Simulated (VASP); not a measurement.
Write the native input for VASP 6.6.1 that does the following.

- Task: density of states
- Functional: r2SCAN
- Potentials or basis: VASP PAW PBE potentials, release 64 (Pt, Al)
- Cutoff: 520 eV
- k mesh: 5 × 5 × 5
- Occupations: tetrahedron
- Spin: no spin polarisation
- Hubbard terms: Pt d U = 6 eV
- Further INCAR settings: ALGO = Normal; EDIFF = 1e-07

The structure of AlPt3 lies in POSCAR:

```
AlPt3
1.0
    3.8899317400      0.0000000000      0.0000000000
    0.0000000000      3.8899317400      0.0000000000
    0.0000000000      0.0000000000      3.8899317400
Pt Al
3 1
Direct
    0.5000000000      0.0000000000      0.5000000000
    0.5000000000      0.5000000000      0.0000000000
    0.0000000000      0.5000000000      0.5000000000
    0.0000000000      0.0000000000      0.0000000000
```

The cell comes from a database or a generator and needn't be the stable form of this composition.

One way to write it, as run:

INCAR

```
PREC = Accurate
ENCUT = 520
EDIFF = 1E-7
ISMEAR = -5
SIGMA = 0.05
LREAL = F
LASPH = T
NELM = 80
ALGO = Normal
ISIF = 2
LWAVE = F
LCHARG = F
LMAXMIX = 4
LDAU = T
LDAUTYPE = 2
LDAUL = 2 -1
LDAUU = 6 0
LDAUJ = 0 0
LDAUPRINT = 1
METAGGA = R2SCAN
LMIXTAU = T
LORBIT = 11
NEDOS = 2001
```

KPOINTS

```
Automatic mesh
0
Gamma
  5 5 5
```

Potentials or basis: VASP PAW PBE potentials, release 64 (Pt, Al).

The run is started by

```sh
$ cat potpaw_PBE.64/Pt/POTCAR potpaw_PBE.64/Al/POTCAR > POTCAR
$ mpirun -np 1 vasp_std > vasp.out
```

Results of the run:

```
Pressure                                              : -12.9 GPa
Band gap on the k mesh                                : none (metal or under the smearing width)
Valence electrons inside the program's atomic spheres : Pt 9.83; Al 0.66
```

Caveat: the PAW data sets were made with another functional, which shifts forces and pressure a little; U without spin polarisation on a metal has little footing; the U is typed as a test and isn't derived for this compound; tetrahedron occupations give inexact forces and stress in metals.

Run time: 100 s on 1 thread of AMD EPYC 7R13 Processor (Zen 3), with other jobs on the host, peak memory 0.14 GiB.
